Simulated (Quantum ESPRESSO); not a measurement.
# HgS (P3_221) in Quantum ESPRESSO: further runs

The runs below take HgS through single point, equation of state, band structure, with LDA.

Program: Quantum ESPRESSO 7.5. These are calculated values, not measurements. Logs are shortened: lines on timing, memory, paths and dates and some standing lists are left out, and cuts for length are marked.

**1. Starting point**

The structure is trigonal, space group P3_221 (No. 154). The conventional cell has a = 4.145 Å, b = 4.145 Å, c = 9.496 Å, α = 90.00°, β = 90.00°, γ = 120.00°. Around Hg (site symmetry 2) lie 2 S at 2.37 Å. Around S (site symmetry 2) lie 2 Hg at 2.37 Å.

Measurements of this composition are mostly on another form, of space group No. 152.

**2. Single point, LDA, 22.14 Å³/atom**

pw.in reads:

```
&CONTROL
  calculation = 'scf'
  prefix = 'pwscf'
  outdir = './tmp'
  pseudo_dir = './pseudo'
  tstress = .true.
  disk_io = 'nowf'
/
&SYSTEM
  ibrav = 0
  nat = 6
  ntyp = 2
  ecutwfc = 45
  ecutrho = 360
  nbnd = 37
  occupations = 'smearing'
  smearing = 'fd'
  degauss = 0.00367493
/
&ELECTRONS
  conv_thr = 1.2d-09
  electron_maxstep = 120
  mixing_beta = 0.5
/
ATOMIC_SPECIES
Hg   200.5920 hg_lda_v1.uspp.F.UPF
S     32.0600 s_lda_v1.4.uspp.F.UPF
CELL_PARAMETERS angstrom
   4.0603844206    0.0000000000    0.0000000000
  -2.0301922103    3.5163960574    0.0000000000
   0.0000000000    0.0000000000    9.3021496884
ATOMIC_POSITIONS crystal
Hg     0.2802000000    0.2802000000    0.0000000000
Hg     0.0000000000    0.7198000000    0.3333333333
Hg     0.7198000000    0.0000000000    0.6666666667
S      0.5111000000    0.5111000000    0.5000000000
S      0.0000000000    0.4889000000    0.8333333333
S      0.4889000000    0.0000000000    0.1666666667
K_POINTS automatic
8 8 3 0 0 0
```

Potentials or basis: GBRV 1.5 LDA.

Command:

```sh
$ OMP_NUM_THREADS=1 mpirun -n 2 pw.x -nk 2 -in pw.in > pw.out
```

pw.out:

```text
This program is part of the open-source Quantum ESPRESSO suite
     for quantum simulation of materials; please cite
[... 13 lines left out ...]
     --------------------
     sticks:   dense  smooth     PW     G-vecs:    dense   smooth      PW
     Sum        1459     745    211               103397    36639    5723

     Using Slab Decomposition

     bravais-lattice index     =            0
     lattice parameter (alat)  =       7.6730  a.u.
     unit-cell volume          =     896.2824 (a.u.)^3
     number of atoms/cell      =            6
     number of atomic types    =            2
     number of electrons       =        54.00
     number of Kohn-Sham states=           37
     kinetic-energy cutoff     =      45.0000  Ry
     charge density cutoff     =     360.0000  Ry
     scf convergence threshold =      1.2E-09
     mixing beta               =       0.5000
     number of iterations used =            8  plain     mixing
     Exchange-correlation=  SLA  PZ   NOGX NOGC
                           (   1   1   0   0   0   0   0)

     celldm(1)=   7.673015  celldm(2)=   0.000000  celldm(3)=   0.000000
     celldm(4)=   0.000000  celldm(5)=   0.000000  celldm(6)=   0.000000

     crystal axes: (cart. coord. in units of alat)
               a(1) = (   1.000000   0.000000   0.000000 )
               a(2) = (  -0.500000   0.866025   0.000000 )
               a(3) = (   0.000000   0.000000   2.290953 )

     reciprocal axes: (cart. coord. in units 2 pi/alat)
               b(1) = (  1.000000  0.577350 -0.000000 )
               b(2) = (  0.000000  1.154701  0.000000 )
               b(3) = (  0.000000 -0.000000  0.436500 )

     PseudoPot. # 1 for Hg read from file:
     hg_lda_v1.uspp.F.UPF
     Pseudo is Ultrasoft + core correction, Zval = 12.0
     Generated by new atomic code, or converted to UPF format
     Using radial grid of  985 points,  6 beta functions with:
                l(1) =   0
                l(2) =   0
                l(3) =   1
                l(4) =   1
                l(5) =   2
                l(6) =   2
     Q(r) pseudized with  8 coefficients,  rinner =    2.000   2.000   2.000
                                                       2.000   2.000

     PseudoPot. # 2 for S  read from file:
     s_lda_v1.4.uspp.F.UPF
     Pseudo is Ultrasoft + core correction, Zval =  6.0
     Generated by new atomic code, or converted to UPF format
     Using radial grid of  907 points,  6 beta functions with:
                l(1) =   0
                l(2) =   0
                l(3) =   1
                l(4) =   1
                l(5) =   2
                l(6) =   2
     Q(r) pseudized with  8 coefficients,  rinner =    1.300   1.300   1.300
                                                       1.300   1.300

     atomic species   valence    mass     pseudopotential
     Hg               12.00   200.59200     Hg( 1.00)
     S                 6.00    32.06000     S ( 1.00)

      6 Sym. Ops. (no inversion) found ( 4 have fractional translation)

   Cartesian axes

     site n.     atom                  positions (alat units)
         1        Hg     tau(   1) = (   0.1401000   0.2426603   0.0000000  )
         2        Hg     tau(   2) = (  -0.3599000   0.6233651   0.7636510  )
         3        Hg     tau(   3) = (   0.7198000   0.0000000   1.5273020  )
         4        S      tau(   4) = (   0.2555500   0.4426256   1.1454765  )
         5        S      tau(   5) = (  -0.2444500   0.4233998   1.9091275  )
         6        S      tau(   6) = (   0.4889000   0.0000000   0.3818255  )

     number of k points=    25  Fermi-Dirac smearing, width (Ry)=  0.0037
                       cart. coord. in units 2pi/alat
        k(    1) = (   0.0000000   0.0000000   0.0000000), wk =   0.0104167
        k(    2) = (   0.0000000   0.0000000   0.1454999), wk =   0.0208333
        k(    3) = (   0.0000000   0.1443376   0.0000000), wk =   0.0625000
        k(    4) = (   0.0000000   0.1443376   0.1454999), wk =   0.0625000
        k(    5) = (   0.0000000   0.2886751   0.0000000), wk =   0.0625000
        k(    6) = (   0.0000000   0.2886751   0.1454999), wk =   0.0625000
[... 17 lines left out ...]
        k(   24) = (  -0.1250000   0.3608439  -0.1454999), wk =   0.1250000
        k(   25) = (  -0.1250000   0.5051815  -0.1454999), wk =   0.1250000

     Dense  grid:   103397 G-vectors     FFT dimensions: (  48,  48, 108)

     Smooth grid:    36639 G-vectors     FFT dimensions: (  36,  36,  75)

     Initial potential from superposition of free atoms

     starting charge      53.9998, renormalised to      54.0000
     Starting wfcs are   39 randomized atomic wfcs

     Self-consistent Calculation

     iteration #  1     ecut=    45.00 Ry     beta= 0.50
     Davidson diagonalization with overlap
     ethr =  1.00E-02,  avg # of iterations =  5.5

     Threshold (ethr) on eigenvalues was too large:
     Diagonalizing with lowered threshold

     Davidson diagonalization with overlap
     ethr =  6.66E-04,  avg # of iterations =  1.8

     total energy              =    -394.76314516 Ry
     estimated scf accuracy    <       0.35836572 Ry

     iteration #  2     ecut=    45.00 Ry     beta= 0.50
     Davidson diagonalization with overlap
     ethr =  6.64E-04,  avg # of iterations =  2.0
[... 4 lines left out ...]
     iteration #  3     ecut=    45.00 Ry     beta= 0.50
     Davidson diagonalization with overlap
     ethr =  1.34E-04,  avg # of iterations =  6.1

     total energy              =    -394.87586057 Ry
     estimated scf accuracy    <       0.00393188 Ry

     iteration #  4     ecut=    45.00 Ry     beta= 0.50
     Davidson diagonalization with overlap
     c_bands:  1 eigenvalues not converged
     c_bands:  1 eigenvalues not converged
     ethr =  7.28E-06,  avg # of iterations = 10.5

     total energy              =    -394.87645777 Ry
     estimated scf accuracy    <       0.00046115 Ry

     iteration #  5     ecut=    45.00 Ry     beta= 0.50
     Davidson diagonalization with overlap
     ethr =  8.54E-07,  avg # of iterations =  4.5

     total energy              =    -394.87658045 Ry
     estimated scf accuracy    <       0.00001082 Ry
[... 19 lines left out ...]
     total energy              =    -394.87659562 Ry
     estimated scf accuracy    <          3.1E-09 Ry

     iteration #  9     ecut=    45.00 Ry     beta= 0.50
     Davidson diagonalization with overlap
     ethr =  5.71E-12,  avg # of iterations =  5.1

     End of self-consistent calculation

          k = 0.0000 0.0000 0.0000 (  4615 PWs)   bands (ev):

    -6.0037  -4.8956  -4.8956   0.1176   0.1176   0.5989   0.6335   0.6335
     1.0206   1.1536   1.2634   1.2634   1.5886   1.5886   1.7149   1.7149
     1.7820   1.8003   3.3822   3.3822   5.7665   6.2329   6.2329   6.4097
     7.4346   7.8211   7.8211   9.3657  11.0653  11.0653  12.7652  12.7652
    13.2561  14.2811  14.2811  15.2729  16.1938

          k = 0.0000 0.0000 0.1455 (  4556 PWs)   bands (ev):
[... 49 lines left out ...]
    -5.3777  -5.0692  -4.4863  -0.3459   0.5348   0.6619   0.8093   1.0059
     1.0145   1.3064   1.3276   1.4678   1.5770   1.7482   1.7590   1.8171
     1.8736   2.1102   3.1253   3.4793   3.8226   4.4919   5.7737   5.8966
     6.5943   6.9940   7.2161   9.9590  10.0476  11.0891  11.7075  13.0199
    13.9523  14.3095  14.8763  15.0746  16.2926

          k = 0.0000-0.5774 0.0000 (  4542 PWs)   bands (ev):

    -5.3391  -4.8347  -4.6151   0.0657   0.1662   0.6012   0.7689   0.8854
     0.9158   1.3150   1.4348   1.5684   1.6433   1.7693   1.7887   1.8677
     1.8831   2.4934   3.0421   3.2745   3.5938   4.8334   5.1314   5.5397
     6.6441   7.0330   7.0913   9.3971  10.7447  10.8321  10.9919  13.2942
    14.0654  14.6678  14.8398  15.0589  15.7865

          k = 0.0000-0.5774 0.1455 (  4584 PWs)   bands (ev):

    -5.2757  -5.0150  -4.4850  -0.3211   0.5109   0.6084   0.8056   1.0170
     1.0663   1.3354   1.3780   1.5168   1.6455   1.7836   1.8045   1.8473
     1.8706   2.1075   2.9218   3.3668   3.9749   4.4559   5.5898   5.8341
     5.9531   6.8927   7.1701   9.9872  10.1288  10.8721  11.6637  12.7672
    13.4611  14.5749  15.0872  15.4246  16.3567

          k = 0.1250 0.2165 0.0000 (  4570 PWs)   bands (ev):

    -5.7644  -4.8590  -4.7946   0.0326   0.0797   0.6893   0.7257   0.9379
     1.0146   1.1951   1.3346   1.3368   1.5537   1.6059   1.6367   1.7742
     1.8346   1.8672   3.4006   3.5900   4.5251   5.2886   6.2092   6.2444
     6.8319   7.0793   7.6383  10.2318  11.1598  11.6608  12.2361  12.5446
    13.2293  13.6434  14.4503  14.7965  16.2606
[... 67 lines left out ...]
    -5.1869  -4.9801  -4.5110  -0.3031   0.5732   0.7605   0.8878   0.9689
     1.1197   1.2399   1.3856   1.4800   1.6761   1.7146   1.7786   1.8342
     1.8975   2.0741   3.2136   3.4928   3.7628   4.6328   4.8983   5.4772
     5.9021   6.1414   7.2154  10.3841  10.7198  11.3087  12.3434  12.9745
    13.2910  14.0342  14.6119  15.1513  16.0211

          k = 0.0000 0.1443-0.1455 (  4546 PWs)   bands (ev):

    -5.7830  -5.4065  -4.4109  -0.4671   0.4836   0.5730   0.7613   0.8959
     1.0724   1.1086   1.1976   1.3083   1.5872   1.6286   1.6522   1.7364
     1.7949   1.8340   3.3254   3.8387   4.6532   5.8804   6.1439   6.6698
     7.2573   7.4479   7.7354  10.0886  10.9859  11.2014  12.2403  13.0746
    13.3032  13.8958  14.7819  15.0313  16.0163

          k = 0.0000 0.2887-0.1455 (  4563 PWs)   bands (ev):

    -5.5760  -5.2650  -4.4397  -0.4019   0.5369   0.6412   0.8326   0.9226
     1.0818   1.1706   1.2564   1.3917   1.5679   1.6494   1.6573   1.7718
     1.8242   1.8903   3.4478   3.5030   4.3166   5.3311   5.7776   6.1852
     6.8407   7.1581   7.4184  10.5880  10.8068  11.2223  11.6495  13.2134
    13.7035  13.9193  14.4941  14.9552  15.6763

          k = 0.0000 0.4330-0.1455 (  4590 PWs)   bands (ev):

    -5.3570  -5.1072  -4.4667  -0.3412   0.5408   0.6761   0.7552   1.0027
     1.0969   1.3047   1.3346   1.5013   1.6121   1.6835   1.7312   1.8285
     1.8614   1.9294   3.0273   3.5544   4.1371   4.8869   5.4705   5.7829
     6.2315   6.8713   7.2935  10.2224  10.6280  10.8982  11.6837  12.9176
    13.3566  14.4631  14.9530  15.1689  15.9798

          k =-0.1250 0.3608-0.1455 (  4570 PWs)   bands (ev):

    -5.4237  -5.1510  -4.4652  -0.3579   0.5475   0.7127   0.8084   0.9600
     1.0914   1.1865   1.3515   1.4625   1.5637   1.6612   1.6916   1.8042
     1.8615   1.9635   3.2581   3.6356   3.9357   4.9925   5.4769   6.0716
     6.4272   6.7885   7.2630  10.3683  11.0409  11.2990  11.7864  12.9247
    13.3205  13.8418  14.6236  15.1260  15.7265

          k =-0.1250 0.5052-0.1455 (  4579 PWs)   bands (ev):

    -5.2640  -5.0298  -4.4871  -0.3184   0.5376   0.6763   0.8118   1.0122
     1.0877   1.2729   1.4109   1.4979   1.6499   1.7216   1.7787   1.8429
     1.8847   2.0103   3.0236   3.4836   3.9477   4.7558   5.2389   5.5881
     5.9319   6.8002   7.1134  10.1579  10.5801  11.3691  11.6760  12.9123
    13.0588  14.1855  14.9514  15.5743  16.0572

     the Fermi energy is     8.6469 ev

!    total energy              =    -394.87659562 Ry
     estimated scf accuracy    <          6.1E-11 Ry
     smearing contrib. (-TS)   =      -0.00000000 Ry
     internal energy E=F+TS    =    -394.87659562 Ry

     The total energy is F=E-TS. E is the sum of the following terms:
     one-electron contribution =     -50.05722042 Ry
     hartree contribution      =      67.88798267 Ry
     xc contribution           =    -141.24406866 Ry
     ewald contribution        =    -271.46328920 Ry

     convergence has been achieved in   9 iterations

     Computing stress (Cartesian axis) and pressure

          total   stress  (Ry/bohr**3)                   (kbar)     P=       31.80
   0.00019074  -0.00000000  -0.00000000           28.06       -0.00       -0.00
  -0.00000000   0.00019074  -0.00000000           -0.00       28.06       -0.00
   0.00000000   0.00000000   0.00026703            0.00        0.00       39.28

=------------------------------------------------------------------------------=
   JOB DONE.
=------------------------------------------------------------------------------=
```

It took 43 s on 2 MPI ranks of Intel Xeon Platinum 8488C (Sapphire Rapids), shared host; peak memory 0.58 GiB.

Results:

```
Free energy            : -5372.5698 eV
Pressure               : 3.2 GPa
Band gap on the k mesh : 1.49 eV, indirect (least direct gap 1.54 eV)
```

Caveat: spin-orbit coupling is left out, which moves the levels of the heavy elements; an odd mesh through Γ misses points on the zone boundary, where band edges often lie.

**3. Single point, LDA, 22.61 Å³/atom**

pw.in, as its differences from that of step 2:

```diff
@@ -28,5 +28,5 @@
 CELL_PARAMETERS angstrom
-   4.0603844206    0.0000000000    0.0000000000
-  -2.0301922103    3.5163960574    0.0000000000
-   0.0000000000    0.0000000000    9.3021496884
+   4.0889796192    0.0000000000    0.0000000000
+  -2.0444898096    3.5411602258    0.0000000000
+   0.0000000000    0.0000000000    9.3676599431
 ATOMIC_POSITIONS crystal
```

Potentials or basis: GBRV 1.5 LDA.

Command:

```sh
$ OMP_NUM_THREADS=1 mpirun -n 2 pw.x -nk 2 -in pw.in > pw.out
```

Wall time 44 s (2 MPI ranks of Intel Xeon Platinum 8488C (Sapphire Rapids), shared host); peak memory 0.58 GiB.

It converged, with:

```yaml
Free_energy: -5372.6102 eV
Pressure: 1.4 GPa
Band_gap_on_the_k_mesh: 1.42 eV, indirect (least direct gap 1.47 eV)
```

Caveat: spin-orbit coupling is left out, which moves the levels of the heavy elements; an odd mesh through Γ misses points on the zone boundary, where band edges often lie.

**4. Single point, LDA, 23.08 Å³/atom**

pw.in, as its differences from that of step 3:

```diff
@@ -28,5 +28,5 @@
 CELL_PARAMETERS angstrom
-   4.0889796192    0.0000000000    0.0000000000
-  -2.0444898096    3.5411602258    0.0000000000
-   0.0000000000    0.0000000000    9.3676599431
+   4.1171803698    0.0000000000    0.0000000000
+  -2.0585901849    3.5655827923    0.0000000000
+   0.0000000000    0.0000000000    9.4322665360
 ATOMIC_POSITIONS crystal
```

Command:

```sh
$ OMP_NUM_THREADS=1 mpirun -n 2 pw.x -nk 2 -in pw.in > pw.out
```

Wall time 45 s (2 MPI ranks of Intel Xeon Platinum 8488C (Sapphire Rapids), shared host); peak memory 0.6 GiB.

Results (log left out):

* Free energy: -5372.6211 eV
* Pressure: -0.2 GPa
* Band gap on the k mesh: 1.36 eV, indirect (least direct gap 1.40 eV)

Caveat: spin-orbit coupling is left out, which moves the levels of the heavy elements; an odd mesh through Γ misses points on the zone boundary, where band edges often lie.

**5. Single point, LDA, 23.55 Å³/atom**

pw.in, as its differences from that of step 4:

```diff
@@ -28,5 +28,5 @@
 CELL_PARAMETERS angstrom
-   4.1171803698    0.0000000000    0.0000000000
-  -2.0585901849    3.5655827923    0.0000000000
-   0.0000000000    0.0000000000    9.4322665360
+   4.1450000000    0.0000000000    0.0000000000
+  -2.0725000000    3.5896752987    0.0000000000
+   0.0000000000    0.0000000000    9.4960000000
 ATOMIC_POSITIONS crystal
```

Command:

```sh
$ OMP_NUM_THREADS=1 mpirun -n 2 pw.x -nk 2 -in pw.in > pw.out
```

Run time: 50 s. Hardware: 2 MPI ranks of Intel Xeon Platinum 8488C (Sapphire Rapids), shared host; peak memory 0.6 GiB.

The run converged. Its results:

```
Free energy            : -5372.6055 eV
Pressure               : -1.6 GPa
Band gap on the k mesh : 1.30 eV, indirect (least direct gap 1.34 eV)
```

Caveat: spin-orbit coupling is left out, which moves the levels of the heavy elements; an odd mesh through Γ misses points on the zone boundary, where band edges often lie.

**6. Single point, LDA, 24.02 Å³/atom**

pw.in, as its differences from that of step 5:

```diff
@@ -28,5 +28,5 @@
 CELL_PARAMETERS angstrom
-   4.1450000000    0.0000000000    0.0000000000
-  -2.0725000000    3.5896752987    0.0000000000
-   0.0000000000    0.0000000000    9.4960000000
+   4.1724511311    0.0000000000    0.0000000000
+  -2.0862255656    3.6134486756    0.0000000000
+   0.0000000000    0.0000000000    9.5588892500
 ATOMIC_POSITIONS crystal
```

Potentials or basis: GBRV 1.5 LDA.

Command:

```sh
$ OMP_NUM_THREADS=1 mpirun -n 2 pw.x -nk 2 -in pw.in > pw.out
```

Run time: 51 s. Hardware: 2 MPI ranks of Intel Xeon Platinum 8488C (Sapphire Rapids), shared host; peak memory 0.62 GiB.

The run converged. Its results:

```yaml
Free_energy: -5372.5669 eV
Pressure: -2.8 GPa
Band_gap_on_the_k_mesh: 1.25 eV, indirect (least direct gap 1.28 eV)
```

Caveat: spin-orbit coupling is left out, which moves the levels of the heavy elements; an odd mesh through Γ misses points on the zone boundary, where band edges often lie.

**7. Single point, LDA, 24.49 Å³/atom**

pw.in, as its differences from that of step 6:

```diff
@@ -28,5 +28,5 @@
 CELL_PARAMETERS angstrom
-   4.1724511311    0.0000000000    0.0000000000
-  -2.0862255656    3.6134486756    0.0000000000
-   0.0000000000    0.0000000000    9.5588892500
+   4.1995457288    0.0000000000    0.0000000000
+  -2.0997728644    3.6369132855    0.0000000000
+   0.0000000000    0.0000000000    9.6209616987
 ATOMIC_POSITIONS crystal
```

Command:

```sh
$ OMP_NUM_THREADS=1 mpirun -n 2 pw.x -nk 2 -in pw.in > pw.out
```

Run time: 51 s. Hardware: 2 MPI ranks of Intel Xeon Platinum 8488C (Sapphire Rapids), shared host; peak memory 0.64 GiB.

It converged, with:

```
Free energy            : -5372.5077 eV
Pressure               : -3.9 GPa
Band gap on the k mesh : 1.20 eV, indirect (least direct gap 1.22 eV)
```

Caveat: spin-orbit coupling is left out, which moves the levels of the heavy elements; an odd mesh through Γ misses points on the zone boundary, where band edges often lie.

**8. Single point, LDA, 24.96 Å³/atom**

pw.in, as its differences from that of step 7:

```diff
@@ -28,5 +28,5 @@
 CELL_PARAMETERS angstrom
-   4.1995457288    0.0000000000    0.0000000000
-  -2.0997728644    3.6369132855    0.0000000000
-   0.0000000000    0.0000000000    9.6209616987
+   4.2262951489    0.0000000000    0.0000000000
+  -2.1131475745    3.6600789629    0.0000000000
+   0.0000000000    0.0000000000    9.6822433617
 ATOMIC_POSITIONS crystal
```

Command:

```sh
$ OMP_NUM_THREADS=1 mpirun -n 2 pw.x -nk 2 -in pw.in > pw.out
```

Wall time 52 s (2 MPI ranks of Intel Xeon Platinum 8488C (Sapphire Rapids), shared host); peak memory 0.64 GiB.

The run converged. Its results:

* Free energy: -5372.4303 eV
* Pressure: -4.9 GPa
* Band gap on the k mesh: 1.15 eV, indirect (least direct gap 1.16 eV)

Caveat: spin-orbit coupling is left out, which moves the levels of the heavy elements; an odd mesh through Γ misses points on the zone boundary, where band edges often lie.

**9. Equation of state, LDA**

Potentials or basis: GBRV 1.5 LDA.

No new run: the results of the series are fitted here.

What came out:

- Equilibrium volume: 23.03 Å³/atom
- Bulk modulus at fixed shape and positions: 74 GPa
- Pressure derivative of the bulk modulus: 5.0

Energy against volume, from the lowest point:
```
volume (Å³/atom)  energy (meV/atom)
          22.136               8.55
          22.607               1.80
          23.078               0.00
          23.549               2.59
          24.020               9.02
          24.491              18.89
          24.962              31.79
```

Caveat: the cell was scaled at fixed shape and fractional positions, which overstates the stiffness of a crystal with free parameters, most of all of layers and chains. The run has no spin-orbit coupling, so splittings on Hg are missing.

(Part 1 of 2 ends here.)
